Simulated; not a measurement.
CaMg3: what symmetry allows forces and stress to be

```xyz
4
Lattice="3.5293 0.0000 0.0000 0.0000 5.3744 0.0000 0.0000 0.0000 5.7975" Properties=species:S:1:pos:R:3 pbc="T T T"
Ca    0.0000    0.0000    1.0053
Mg    1.7646    0.0000    3.8445
Mg    1.7646    2.6872    1.9944
Mg    0.1500    2.6872    4.7508
```

Method: DFT PBE, scalar-relativistic, plane waves, PAW.

Cutoff 420 eV; k points 12×8×8 on the computed 4-atom cell (Γ-centred); Gaussian smearing, width 0.10 eV; no spin polarisation.

This distorted cell has space group Pm, with 2 operations.

Without a calculation: in which directions can each atom feel a force?

A force must be left unchanged by every operation that keeps its atom in place, so it lies in the space that those operations leave fixed. Atoms that the group maps onto each other feel forces of one size.
```
atom site symmetry operations at the site equivalent to atom allowed force (Cartesian)
 Ca1              m                       2                   1  in the plane normal to (0.00, 1.00, 0.00)
 Mg2              m                       2                   2  in the plane normal to (0.00, 1.00, 0.00)
 Mg3              m                       2                   3  in the plane normal to (0.00, 1.00, 0.00)
 Mg4              m                       2                   4  in the plane normal to (0.00, 1.00, 0.00)
```

That leaves 8 independent force components of 12, tied by 2 conditions that the forces sum to zero, so 6 remain. A relaxation in this cell that keeps the symmetry moves the atoms in these directions alone.

And the stress tensor?

It must be invariant under the point group, which leaves 4 independent components: yz, xy vanish.

Do the computed values obey this?

Yes. Forces (eV/Å):
```
Ca1 -0.030  0.000  0.001
Mg2  0.062  0.000  0.042
Mg3  0.063  0.000  0.008
Mg4 -0.096  0.000 -0.051
```

Stress (GPa, compression positive, xx yy zz yz xz xy): 0.04 -0.07 0.17 0.00 -0.43 0.00. The program imposes the same operations on density, forces and stress, so this confirms the analysis and is no independent test of the calculation.

The PBE single point behind this (4 atoms in its input) took 76 s (wall time) on one thread (processor not recorded). The command was `dft run input.yaml --threads 1 --pin off --max-ram 1331MiB --backend cpu --events-out ev --progress --plain --runs-dir out`. The program was a development build.
